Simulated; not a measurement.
Cell and atoms are relaxed with the symmetry kept. Start:

```yaml
crystal:
  lattice:
    - [3.06700, 0.00000, 0.00000]
    - [0.00000, 3.06700, 0.00000]
    - [0.00000, 0.00000, 3.06700]
  atoms:
    - { symbol: Ti, position: [0.50000, 0.50000, 0.50000] }
    - { symbol: Ru, position: [0.00000, 0.00000, 0.00000] }
```

The calculation used an electronic-structure code, DFT r2SCAN, scalar-relativistic, plane waves, PAW.

Cutoff 500 eV; k points 14×14×14 on the computed 2-atom cell (Γ-centred); Gaussian smearing, width 0.10 eV; no spin polarisation.

Q: What does it relax to?

A: The volume goes down by 0.01 Å³/atom to 14.41 Å³/atom, and the energy changes by under 0.1 meV/atom. Final structure:
```
CELL_PARAMETERS angstrom
3.06614 0.00000 0.00000
0.00000 3.06614 0.00000
0.00000 0.00000 3.06614
ATOMIC_POSITIONS crystal
Ti 0.50000 0.50000 0.50000
Ru 0.00000 0.00000 0.00000
```

Cost: a run of the r2SCAN cell relaxation behind this (2 atoms in its input) took 31 s on one thread of Arm Neoverse V1. The host was shared with other jobs. The program was a development build.
